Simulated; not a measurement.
**NbC (Niobocarbide) under changes of volume**

One of the cells (11.158 Å³/atom); the others are scaled copies at fixed shape and fractional positions:

```
Nb C
1.0
     0.00000    2.23455    2.23455
     2.23455    0.00000    2.23455
     2.23455    2.23455    0.00000
Nb C
1 1
Direct
  0.00000 0.00000 0.00000
  0.50000 0.50000 0.50000
```

```yaml
Program: an electronic-structure code
Functional: PBE
Potentials_or_basis: built-in PAW
Cutoff: "420 eV (not typed: the program's choice for these potentials)"
k_mesh: 10 × 10 × 10
Occupations: fermi-dirac, width 0.05 eV
Spin: no spin polarisation
```

```tsv
volume (Å³/atom)	energy over the lowest point (meV/atom)	pressure (GPa)
10.488	?	?
10.711	27.78	17.1
10.934	9.11	9.8
11.158	0.17	3.2
11.381	0.00	-2.8
11.604	7.72	-8.2
11.827	22.57	-13.0
```

What does the run at 10.488 Å³/atom give?

Energy over the lowest point 57.23 meV/atom; pressure 25.3 GPa.

Worked out: A Birch-Murnaghan fit of order 3 (a polynomial in V^(-2/3)) to the other rows has its minimum at 11.27 Å³/atom with B0 = V·E''(V) = 301 GPa and B' = 4.2. It gives 57.21 meV/atom at 10.488 Å³/atom, against the run's 57.23, and -dE/dV = 25.3 GPa, against 25.3.

Energies are extrapolated to zero smearing.

Cost: 7 timed runs behind this (PBE single point; inputs of 2 atoms) needed 0.73 to 1 s of wall time each (median 0.78 s), on one thread of Intel Xeon at 2.3 GHz. Launch command: `dft run input.yaml --threads 1 --pin off --max-ram 3584MiB --backend cpu --events-out ev --progress --plain --runs-dir out`. The hosts were shared, and the program was a development build.
